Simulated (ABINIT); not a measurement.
MgSi:

```
Si Mg
1.0
     5.33040   -1.48281    0.00000
     5.33040    1.48281    0.00000
    -1.65271    0.00000    4.48063
Si Mg
2 2
Cartesian
  3.4431 0.0000 0.7096
  5.5650 0.0000 3.7710
  0.6088 0.0000 1.4071
  8.3993 0.0000 3.0735
```

The cell comes from a database or a generator and needn't be the stable form of this composition.

```yaml
Program: ABINIT 10.8.3 (patched build)
Task: relaxation of cell and atoms
Functional: LDA
Potentials_or_basis: JTH PAW LDA v2.0
Cutoff: 517 eV
k_mesh: 8 × 8 × 5
Occupations: fermi-dirac, width 0.05 eV
Spin: no spin polarisation
```

At the start: pressure -2.8 GPa; volume 17.71 Å³/atom.

Question: How do energy, volume and symmetry change on relaxing?

Answer: Over 21 steps the energy falls by 8.5 meV/atom and the volume is 16.93 Å³/atom (-4.4 %); space group C2/m (No. 12, to 0.05 Å).

Step by step:
| step | energy change (eV) | largest force (eV/Å) | pressure (GPa) | volume (Å³) |
| --- | --- | --- | --- | --- |
| 1 | 0.0000 | 0.0500 | -2.78 | 70.83 |
| 2 | -0.0106 | 0.0579 | -2.27 | 70.23 |
| 3 | -0.0308 | 0.0933 | 0.23 | 67.65 |
| 4 | -0.0311 | 0.0825 | 0.07 | 67.79 |
| 5 | -0.0319 | 0.0469 | -0.17 | 67.97 |
| 6 | -0.0327 | 0.0267 | -0.24 | 67.99 |
| 7 | -0.0330 | 0.0364 | -0.14 | 67.86 |
| 8 | -0.0332 | 0.0383 | -0.03 | 67.75 |
| 9 | -0.0333 | 0.0366 | 0.07 | 67.65 |
| 10 | -0.0335 | 0.0307 | 0.15 | 67.58 |
| 11 | -0.0336 | 0.0229 | 0.15 | 67.58 |
| 12 | -0.0337 | 0.0213 | 0.07 | 67.65 |
| 13 | -0.0338 | 0.0162 | 0.00 | 67.73 |
| 14 | -0.0339 | 0.0086 | -0.05 | 67.77 |
| 15 | -0.0339 | 0.0081 | -0.04 | 67.76 |
| 16 | -0.0339 | 0.0087 | -0.01 | 67.73 |
| 17 | -0.0339 | 0.0082 | 0.00 | 67.72 |
| 18 | -0.0339 | 0.0069 | 0.02 | 67.70 |
| 19 | -0.0339 | 0.0044 | 0.04 | 67.69 |
| 20 | -0.0340 | 0.0032 | 0.03 | 67.70 |
| 21 | -0.0340 | 0.0029 | 0.01 | 67.72 |

Final structure:
```yaml
crystal:
  lattice:
    - [5.23063, -1.44875, -0.07067]
    - [5.23063, 1.44875, -0.07067]
    - [-1.68118, 0.00000, 4.49083]
  atoms:
    - { symbol: Si, position: [0.34919, 0.34919, 0.16161] }
    - { symbol: Si, position: [0.65081, 0.65081, 0.83839] }
    - { symbol: Mg, position: [0.10697, 0.10697, 0.31334] }
    - { symbol: Mg, position: [0.89303, 0.89303, 0.68666] }
```

Run time: the LDA cell relaxation behind this (4 atoms in its input) needed 13 min on 4 MPI ranks of Arm Neoverse V1. Launch command: `mpirun --bind-to none -np 4 abinit run.abi > log 2>&1`. The host was shared with other jobs, which can slow a run.
